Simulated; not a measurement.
Crystal: Ni3Pt.

```
CELL_PARAMETERS angstrom
3.62457 0.00000 0.00000
0.00000 3.62457 0.00000
0.00000 0.00000 3.62457
ATOMIC_POSITIONS crystal
Pt 0.00000 0.00000 0.00000
Ni 0.50000 0.50000 0.00000
Ni 0.00000 0.50000 0.50000
Ni 0.50000 0.00000 0.50000
```

The cell comes from a database or a generator and needn't be the stable form of this composition.

Program: an electronic-structure code. Alike in all runs: task single point; level PBEsol; potentials or basis built-in PAW; cell as given; cutoff (eV) 420; smearing fermi-dirac 0.05 eV. Hardware: 2 threads of Intel(R) Xeon(R) Processor @ 2.50GHz (Skylake/Cascade Lake) (shared host).

Problem. Order these runs on this cell by their wall time, lowest first.
A. spin collinear, random start; k mesh 7 × 7 × 7
B. spin non-collinear, random start; k mesh 5 × 5 × 5
C. spin collinear, ferromagnetic start; fixed moment (μB) 2.2; k mesh 6 × 6 × 6
D. spin off; k mesh 7 × 7 × 7

Solution. D (3.5 s), C (7.9 s), A (40 s), B (86 s).

Caveats: the total moment is fixed, so each spin has its own Fermi level (some runs); the starting moments weren't kept (some runs).
